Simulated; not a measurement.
Al₄C₃, relaxation

The input file (plane waves):

```yaml
crystal:
  lattice:
    - [0.0, -1.685166, 2.843492]
    - [0.645966, -1.556434, -2.843492]
    - [8.456451, 0.0, 0.0]
  atoms:
    - { symbol: Al, position: [0.295, 0.59, 0.115] }
    - { symbol: C, position: [0.219, 0.438, 0.343] }
    - { symbol: Al, position: [0.871, 0.742, 0.387] }
    - { symbol: Al, position: [0.704, 0.408, 0.888] }
    - { symbol: C, position: [0.783, 0.566, 0.651] }
    - { symbol: C, position: [0.0, 0.0, 0.0] }
    - { symbol: Al, position: [0.131, 0.262, 0.607] }
  symmetry: { tolerance: 0.0003 }
kpoints:
  mp_grid: { grid: [6, 6, 6], shift: [0, 0, 0] }
magnetization:
  spin_polarized: false
scf:
  occupations: { method: fermi_dirac }
  lower_state_search: "off"
hamiltonian:
  pseudopotentials: { kind: paw }
  xc: pbe
basis:
  ecutwfc: 420
  fft_grid_basis: typed
relax:
  max_steps: 40
output:
  forces: true
  stress: true
  eigenvalues: true
  populations: true
  elf: true
  write_potential: true
  volumetric_format: npy
  dos:
    e_range: [-12, 8]
    de: 0.05
    projected: { site_lists: { Al: [Al], C: [C] } }
  write_density: true
  bader: false
checkpoint:
  read: saved_state
```

Run with:

```bash
dft run input.yaml --threads 2 --pin off --max-ram 2560MiB --backend cpu --events-out ev --progress --plain --runs-dir out
```

Origin of the cell: a database entry, scaled a little.

The smearing width isn't typed, so it takes its default of 0.1 eV.

The saved state is a converged single point of the same cell.

Output (shortened):

```
Warning: crystal.lattice misses the space group found at crystal.symmetry.tolerance 3.0e-4 in a digit that the deck types, which is why this is a warning: making the lattice exact moves one o […]
Warning: output.stress: scf.convergence.dr2_threshold = 1e-7 eV (the SCF's general default) is looser than the 7e-10 eV advised for a printed stress (1e-10 eV for each atom of the cell: 7). W […]
Pseudopotentials: kind: paw
Pseudopotential: Al, paw, valence charge 3, recommended cutoff 420 eV (normal), Al.paw
Pseudopotential: C, paw, valence charge 4, recommended cutoff 420 eV (normal), C.paw
Functional definition: PBE
  exchange = pbe_x(kappa = kappa, mu = beta*pi^2/3)
  correlation = pbe_c(beta = beta)
Crystal: 7 atoms, lattice volume = 77.947 Å³
Basis set: ecut = 420 eV, 1539 PW (Γ), exchange–correlation on 48×48×120 points (8 copies of the dense FFT grid, shifted against one another)
Bands: 19, of which v1, the nominal top of the filled ones, is band 12 counted from 1 (11 counted from 0)
[… 8 lines left out …]
Initial density: read from a saved state, or passed on in memory by an earlier SCF of this step, an earlier step, the calling program or the single point that the run made first
Functional: x = pbe(κ = 0.804, μ = 0.219515), c = pbe(β = 0.066725)
SCF iter   1: F=—  HF=-2903.285095 eV  Δρ=5.79e-4  dr2=1.36e-4
SCF iter   2: F=—  HF=-2903.285289 eV  Δρ=2.53e-4  dr2=1.37e-5
SCF iter   3: F=—  HF=-2903.285211 eV  Δρ=7.16e-5  dr2=1.30e-6
SCF iter   4: F=—  HF=-2903.285216 eV  Δρ=2.36e-5  dr2=3.06e-7
SCF iter   5: F=-2903.285216 eV  HF=-2903.285216 eV  Δρ=4.72e-6  dr2=2.78e-9
SCF iter   6: F=-2903.285216 eV  HF=-2903.285216 eV  Δρ=8.04e-7  dr2=2.44e-10
relax step   1: F+E_penalty+E_count = -2903.285216 eV  Δ(F+E_penalty+E_count) = +0.000e0 eV  max|allowed force component| = 1.728e0 eV/Å  Δτ_max = 0.0000 Å  (6 SCF iters, accepted)
relax step   2: F+E_penalty+E_count = -2903.367681 eV  Δ(F+E_penalty+E_count) = -8.247e-2 eV  max|allowed force component| = 3.104e-1 eV/Å  Δτ_max = 0.0584 Å  (6 SCF iters, dr2 threshold 1.00e-4 eV, accepted)
relax step   3: F+E_penalty+E_count = -2903.371195 eV  Δ(F+E_penalty+E_count) = -3.513e-3 eV  max|allowed force component| = 1.064e-1 eV/Å  Δτ_max = 0.0098 Å  (6 SCF iters, dr2 threshold 6.02e-6 eV, accepted)
relax step   4: F+E_penalty+E_count = -2903.372000 eV  Δ(F+E_penalty+E_count) = -8.054e-4 eV  max|allowed force component| = 9.457e-3 eV/Å  Δτ_max = 0.0050 Å  (6 SCF iters, dr2 threshold 7.07e-7 eV, accepted)
relax step   5: F+E_penalty+E_count = -2903.372000 eV  Δ(F+E_penalty+E_count) = -3.374e-10 eV  max|allowed force component| = 9.442e-3 eV/Å  Δτ_max = 0.0000 Å  (6 SCF iters, accepted)
SCF 5 converged in 6 iterations: F = -2903.372000 eV  dr2 = 2.68e-11
SCF converged after 6 iterations
Free energy (F): -2903.372000 eV
Harris-Foulkes:  -2903.372000 eV  (|F-HF|=8.64e-12)
Internal energy: -2903.371746 eV  (E = F + TS)
E sigma→0 (E₀):  -2903.371873 eV
Entropy (-TS):   -0.000254 eV (-0.036 meV/atom)
Fermi energy:    9.169207 eV
--- Per-component energies (eV) ---
  E_band       = 76.497003
  E_kinetic    = 375.874458
  E_local      = -318.546160  (includes V_loc(G=0)·N_el)
  E_nonlocal   = 121.089073
  E_hartree    = 118.254685
  E_xc         = -309.900457
  E_vxc        = -303.403060  (∫ρ·V_xc dr)
  E_paw        = -2167.840851  (= ΣΔE_a)
  E_vpaw       = -35.026701  (= ΣTr[D̂ρ^β])
  E_aug_tail   = 0.000013  (compensation charges beyond the density's cutoff)
  E_ewald      = -722.302507
  E_smearing   = -0.000254  (= −TS)
  Σ components = -2903.372000   (vs F -2903.372000, Δ=0.00e0)
--- Forces (eV/Å), atoms counted from 1 ---
  atom   1  Al    -0.002850    -0.000568    -0.000337
  atom   2  C     -0.002475    -0.000493    -0.000292
  atom   3  Al     0.009438     0.001881     0.001115
  atom   4  Al     0.001110     0.000221     0.000131
  atom   5  C     -0.007501    -0.001495    -0.000886
  atom   6  C      0.002805     0.000559     0.000331
  atom   7  Al    -0.000550    -0.000110    -0.000065
  max |Σ_I F_I| component: 2.34e-5 eV/Å
--- Stress (GPa, compression-positive) ---
        8.022541       0.005241       0.003106
        0.005241       7.997287       0.000619
        0.003106       0.000619       7.996609
  P = ⅓ Tr σ = 8.0055 GPa (80.055 kbar)
--- Relaxed structure (5 steps of the walk, 5 accepted, 0 SCFs on fresh bases) ---
  F+E_penalty+E_count = -2903.372000 eV   max|allowed force component| = 9.442e-3 eV/Å
  atoms:
    - { symbol: Al, position: [0.294016, 0.588032, 0.117952] }
    - { symbol: C, position: [0.217148, 0.434295, 0.348557] }
    - { symbol: Al, position: [0.870636, 0.741273, 0.388091] }
    - { symbol: Al, position: [0.706835, 0.413671, 0.879494] }
    - { symbol: C, position: [0.783694, 0.567387, 0.648919] }
    - { symbol: C, position: [0.000428, 0.000856, -0.001285] }
    - { symbol: Al, position: [0.130243, 0.260486, 0.609271] }
--- Löwdin populations: 7 sites ---
  site symbol       q [e]
     0     Al      2.1049
     1      C      5.2201
     2     Al      2.0253
     3     Al      2.1048
     4      C      5.2200
     5      C      5.0772
     6     Al      2.0254
  spilling = 0.009262 (of n_electrons = 24.000000)
```

Before:

Space group R3m (No. 160); the run's cell has a = 3.305 Å, b = 3.305 Å, c = 8.456 Å, α = 78.73°, β = 90.00°, γ = 120.00°. Shortest distances: Al–C 1.88 Å, Al–Al 2.63 Å, C–C 3.17 Å.

After:

Space group R-3m (No. 166); the run's cell has a = 3.305 Å, b = 3.305 Å, c = 8.456 Å, α = 78.73°, β = 90.00°, γ = 120.00°. Shortest distances: Al–C 1.90 Å, Al–Al 2.64 Å, C–C 3.12 Å.

- Free energy lowered by: 12.4 meV/atom
- Final pressure: 8.01 GPa
- Relaxation steps listed: 5

Caveats: the SCF threshold is looser than advised for a stress; the relaxation held the start's symmetry, so the end may be a saddle point.

Time: 6.1 s on 2 threads of Intel(R) Xeon(R) 6975P-C (Granite Rapids), on a shared host, peak memory 0.4 GiB, from a saved density.
